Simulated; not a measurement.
Relaxed sheet of TaS2, cell area A = 9.681 Å²:

```yaml
crystal:
  lattice:
    - [3.34353, 0.00000, 0.00000]
    - [-1.67177, 2.89559, 0.00000]
    - [0.00000, 0.00000, 32.18031]
  periodic: [true, true, false]
  atoms:
    - { symbol: S, position: [0.66667, 0.33333, 0.45207] }
    - { symbol: Ta, position: [0.00000, 0.00000, 0.50000] }
    - { symbol: S, position: [0.33333, 0.66667, 0.54793] }
```

These are results of an electronic-structure code, DFT PBE+D3(BJ), scalar-relativistic, plane waves, PAW, not measurements. Settings: cutoff 420 eV, Γ-centred mesh 15×15×1 on the computed 3-atom cell, Gaussian smearing of 0.10 eV; no spin polarisation. The sheet is isolated along c (Coulomb cut-off).

Under strain along y with x held, atoms relaxed, stress positive in compression; ΔE is the free energy at this smearing, of which the stress is the derivative:

```csv
strain (%),σxx (N/m),σyy (N/m),ΔE (meV/cell),thickness (Å)
-2,0.464,2.263,13.43,3.112
+2,-0.384,-1.933,12.07,3.055
```

Task: Which in-plane elastic constants follow from the stresses?

Result: Central differences over Δε = 0.04 give C22 = 104.9 N/m from the stress along the strain and C12 = 21.2 N/m from the stress across it. The sheet is hexagonal, so C22 = C11: Poisson's ratio is C12/C11 = 0.20, Young's modulus (C11² − C12²)/C11 = 101 N/m and the shear modulus (C11 − C12)/2 = 41.8 N/m.

Task: Do the energies agree?

Result: The second difference [ΔE(−ε) + ΔE(+ε)]/(A·ε²) = (13.43 + 12.07) meV/(9.681 Å² × 0.0004) × 16.02 N/m per eV/Å² = 105.5 N/m should equal C22 = 104.9 N/m; they differ by 0.6 %, so the two routes agree. The stress in compression and in tension differ in size because of the third-order constants.

Task: The unstrained thickness between the outer atoms is 3.085 Å. How does it respond?

Result: d ln t/dε = (3.055 − 3.112)/(3.085 × 0.04) = -0.46: the sheet thins as it is stretched, as its bonds turn towards the plane.

Spin polarisation was left out, and a magnetic state may lie lower.

Wall times with 3 atoms in the input, where recorded: PBE+D3(BJ) cell relaxation (2 runs), 29 to 37 s each; PBE+D3(BJ) relaxation (3 runs), 70 s to 1.7 min each. They ran on one thread of Arm Neoverse V2 (where recorded). This isn't a like-for-like benchmark. Some hosts were shared, and the program was a development build.
